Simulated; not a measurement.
**LuVO4: a single-point run**

Aim: the field gradients at the nuclei of LuVO4, from a sound single-point run.

Computed with an electronic-structure code (DFT, PBE, plane-wave PAW, default files, scalar-relativistic, unless a step's input says otherwise).

**1. The structure to begin with**

The structure is tetragonal, space group I4_1/amd (No. 141). The conventional cell has a = 7.024 Å, b = 7.024 Å, c = 6.236 Å, α = 90.00°, β = 90.00°, γ = 90.00°. Lu (site symmetry -4m2) has 8 O at 2.26 to 2.43 Å as nearest neighbours. Around V (site symmetry -4m2) lie 4 O at 1.69 Å. O (site symmetry m) is surrounded by 1 V at 1.69 Å and 2 Lu at 2.26 to 2.43 Å.

Coordinates:

```cif
data_structure
_symmetry_space_group_name_H-M 'P 1'
_symmetry_Int_Tables_number 1
_cell_length_a 5.8643
_cell_length_b 5.8643
_cell_length_c 5.8643
_cell_angle_alpha 106.418
_cell_angle_beta 106.418
_cell_angle_gamma 115.766
_cell_volume 153.83
loop_
_atom_site_label
_atom_site_type_symbol
_atom_site_fract_x
_atom_site_fract_y
_atom_site_fract_z
_atom_site_occupancy
Lu1 Lu 0.75000 0.25000 0.50000 1
Lu2 Lu 0.00000 0.00000 0.00000 1
V1 V 0.50000 0.50000 0.00000 1
V2 V 0.25000 0.75000 0.50000 1
O1 O 0.51420 0.32820 0.18600 1
O2 O 0.07820 0.39220 0.31400 1
O3 O 0.14220 0.32820 0.81400 1
O4 O 0.07820 0.76420 0.68600 1
O5 O 0.23580 0.92180 0.31400 1
O6 O 0.67180 0.48580 0.81400 1
O7 O 0.60780 0.92180 0.68600 1
O8 O 0.67180 0.85780 0.18600 1
```

**2. The run**

The input, input.yaml:

```yaml
crystal:
  lattice:
    - [-3.5121, 3.5121, 3.11775]
    - [3.5121, -3.5121, 3.11775]
    - [3.5121, 3.5121, -3.11775]
  atoms:
    - { symbol: Lu, position: [0.75, 0.25, 0.5] }
    - { symbol: Lu, position: [0.0, 0.0, 0.0] }
    - { symbol: V, position: [0.5, 0.5, 0.0] }
    - { symbol: V, position: [0.25, 0.75, 0.5] }
    - { symbol: O, position: [0.5142, 0.3282, 0.186] }
    - { symbol: O, position: [0.0782, 0.3922, 0.314] }
    - { symbol: O, position: [0.1422, 0.3282, 0.814] }
    - { symbol: O, position: [0.0782, 0.7642, 0.686] }
    - { symbol: O, position: [0.2358, 0.9218, 0.314] }
    - { symbol: O, position: [0.6718, 0.4858, 0.814] }
    - { symbol: O, position: [0.6078, 0.9218, 0.686] }
    - { symbol: O, position: [0.6718, 0.8578, 0.186] }
kpoints:
  mp_grid: { grid: [5, 4, 6] }
scf:
  occupations: { method: fermi_dirac, width: 0.02 }
  max_iter: 50
hamiltonian:
  xc: pbe
  pseudopotentials: { kind: paw }
output:
  forces: true
  stress: true
  populations: true
  efg:
    quadrupole_moments_barn: { Lu: 3.49, V: -0.052, O: -0.02558 }
    contact_densities: true
```

Run with:

```
> dft run input.yaml --threads 1 --pin off --max-ram 2560MiB --backend cpu --events-out ev --progress --plain --runs-dir out
```

**Question.** How will this run end, and is anything wrong with its input?

The program finished normally, with warnings (gradients without spin orbit, symmetry narrowed by mesh). Its log warns: «crystal.symmetry: narrowed to the stabiliser of the k-point mesh — unitary ops 16 → 2; excluded 14 operations that carry a point of the 5×4×6 mesh (shift [0, 0 ...»

Look at the input: kpoints.mp_grid.grid is [5, 4, 6]. What could go wrong: uneven k-mesh. The run converged, but that does not make its result sound.

The test: set kpoints.mp_grid.grid to [5, 5, 5].

Of two timed runs behind this (inputs of 12 atoms), the shorter took 25 s of wall time and the longer 76 s, on one thread of Arm Neoverse V1. The hosts were shared, so the times are rough. The program was a development build.
